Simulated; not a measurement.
Crystal: YSb.

```
Sb Y
1.0
     0.00000    3.09500    3.09500
     3.09500    0.00000    3.09500
     3.09500    3.09500    0.00000
Sb Y
1 1
Direct
  0.00000 0.00000 0.00000
  0.50000 0.50000 0.50000
```

Base run:

```yaml
Program: an electronic-structure code
Functional: PBEsol
Potentials_or_basis: all-electron LAPW, non-relativistic
Cutoff: 183 eV
Density_cutoff: 731 eV
Basis_error_allowed: 0.001 eV/atom
k_mesh: 8 × 8 × 8
Occupations: fermi-dirac, width 0.05 eV
Spin: no spin polarisation
```

Its results: pressure -1.2 GPa.

**Question.** After a change of settings the same cell gave: pressure -2.1 GPa. Which change was it?
A. potentials or basis from all-electron LAPW, non-relativistic to all-electron PAW datasets made for the crystal
B. functional from PBEsol to r2SCAN; potentials or basis from all-electron LAPW, non-relativistic to all-electron LAPW, scalar-relativistic
C. functional from PBEsol to LDA; potentials or basis from all-electron LAPW, non-relativistic to all-electron LAPW, scalar-relativistic
D. potentials or basis from all-electron LAPW, non-relativistic to all-electron LAPW, scalar-relativistic; hubbard terms from none to Y d U = 4 eV

**Answer.** A.

Caveats: relativity is left out, which matters for the heavier elements (some runs).

Not every run made on this cell is shown here.

Cost: 11 timed runs behind this (inputs of 2 atoms) took 3.4 to 19 s of wall time each (median 5.2 s), on 1 to 2 threads of various AMD EPYC, Arm Neoverse and Intel Xeon processors. For example: PBEsol single point, 4.6 s on 2 threads; r2SCAN band structure, 19 s on one thread. This isn't a like-for-like benchmark. The hosts were shared, so the times are rough. The program was a development build.
